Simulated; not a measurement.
This input for EuAl₂Si₂ was spoiled on purpose:

```yaml
crystal:
  lattice:
    - [4.178429822168, 0.0, 0.0]
    - [-2.089214911084, 3.618626373928, 0.0]
    - [0.0, 0.0, 7.0897019803]
  atoms:
    - { symbol: EUx, position: [0.0, 0.0, 0.0], spin: 7.0 }
    - { symbol: Al, position: [0.3333333333333, 0.6666666666667, 0.6307297378] }
    - { symbol: Al, position: [0.6666666666667, 0.3333333333333, 0.3692702622] }
    - { symbol: Si, position: [0.3333333333333, 0.6666666666667, 0.2683889333] }
    - { symbol: Si, position: [0.6666666666667, 0.3333333333333, 0.7316110667] }
basis:
  ecutwfc: 500
  ecutrho_ratio: 4
kpoints:
  mp_grid: { grid: [8, 8, 4] }
hamiltonian:
  xc: r2scan
scf:
  occupations: { method: gaussian, width: 0.05 }
  max_iter: 50
output:
  forces: true
  stress: true
magnetization:
  spin_polarized: true
```

Launched as:
```sh
dft run input.yaml --threads 4 --pin off --max-ram 7168MiB --backend cpu --events-out ev --progress --plain --runs-dir out
```

**Question.** What is wrong with it?

**Answer.** An unknown element. Against the sound input: crystal.atoms[0].symbol: "Eu" → "EUx" (the cap on iterations is only a precaution).

What the program printed:

```
Error: YAML parse error: error: line 7 column 17: `EUx` is not an element symbol (H … Og, case-exact)
```

The input was refused before any iteration. It ran for 0.02 s on 4 threads of Arm Neoverse V1 (shared host), peak memory 0.02 GiB. The run before the change (r²SCAN, 500 eV, 8×8×4 mesh) gave:

| run | P (GPa) | gap on the mesh (eV) | cell moment (μB) | largest force component (eV/Å) |
| --- | --- | --- | --- | --- |
| sound | 0.0 | metal | 6.89 | 0.003 |

The two runs also differ in their start: the sound one had the moments 7.43, 0.00, 0.00, 0.00, 0.00 μB typed, and went on from the state of an earlier run.

The chain of runs began from a measured cell (COD), expanded in volume.

Of that run: Without a U the 4f levels of Eu lie too near the Fermi level, so their share of the states there, and what hangs on it, is overstated. The run wasn't fully tested for a lower electronic state. Only parallel moments were tried, so the real magnetic order may be another.
